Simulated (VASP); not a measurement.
**CuI: single point with PBE+U**

The system is CuI.

```
Cu I
1.0
     6.06300    3.03150    3.03150
     3.03150    6.06300    3.03150
     3.03150    3.03150    6.06300
Cu I
2 2
Cartesian
  4.5473 4.5473 4.5473
  10.6102 10.6102 10.6102
  0.0000 0.0000 0.0000
  6.0630 6.0630 6.0630
```

```yaml
Program: VASP 6.6.1
Task: single point
Functional: PBE
Potentials_or_basis: VASP PAW PBE potentials, release 64 (Cu, I)
Cutoff: 520 eV
k_mesh: 6 × 6 × 6
Occupations: fermi-dirac, width 0.1 eV
Spin: collinear spin, typed start
Starting_moments: "[1.0, -1.0, 0.0, 0.0] μB"
Hubbard_terms: Cu d U = 6.9 eV
Dipole_correction: no
Further_INCAR_settings: ALGO = Normal; EDIFF = 1e-07; NBANDS = 30
```

| Item | Value |
| --- | --- |
| Pressure | 1.2 GPa |
| Band gap on the k mesh | 2.17 eV |
| Net moment | 0.00 μB per cell |
| Valence electrons inside the program's atomic spheres | Cu 10.08; I 4.32 |

Levels at points of the mesh, in eV from the valence-band top:
Spin up:
```
           k point  band 15  band 16  band 17  band 18  band 19  band 20  band 21  band 22
(0.00, 0.00, 0.00)    -0.74     0.00     0.00     0.00     2.17     3.14     5.88     5.88
(0.50, 0.00, 0.00)    -1.71    -1.71    -1.33    -1.33     4.06     4.06     5.52     5.52
(0.50, 0.50, 0.00)    -1.89    -1.89    -0.74    -0.74     3.14     3.47     3.74     6.27
(0.50, 0.50, 0.50)    -0.39    -0.39    -0.39    -0.39     3.29     3.29     6.38     6.38
```
Spin down:
```csv
k point,band 15,band 16,band 17,band 18,band 19,band 20,band 21,band 22
"(0.00, 0.00, 0.00)",-0.74,0.00,0.00,0.00,2.17,3.14,5.88,5.88
"(0.50, 0.00, 0.00)",-1.71,-1.71,-1.33,-1.33,4.06,4.06,5.52,5.52
"(0.50, 0.50, 0.00)",-1.89,-1.89,-0.74,-0.74,3.14,3.47,3.74,6.27
"(0.50, 0.50, 0.50)",-0.39,-0.39,-0.39,-0.39,3.29,3.29,6.38,6.38
```

Eigenvalues of the final occupation matrices:
```csv
site,spin,trace,eigenvalues
site 1 d,1,4.78,0.95 0.95 0.96 0.96 0.96
site 1 d,2,4.78,0.95 0.95 0.96 0.96 0.96
site 2 d,1,4.78,0.95 0.95 0.96 0.96 0.96
site 2 d,2,4.78,0.95 0.95 0.96 0.96 0.96
```

Wall time 11 min on 1 thread of Intel(R) Xeon(R) Platinum 8488C (Sapphire Rapids), with other jobs on the host, peak memory 0.65 GiB.

Caveat: spin-orbit coupling is left out, which moves the levels of the heavy elements. A k mesh can miss the band edges.
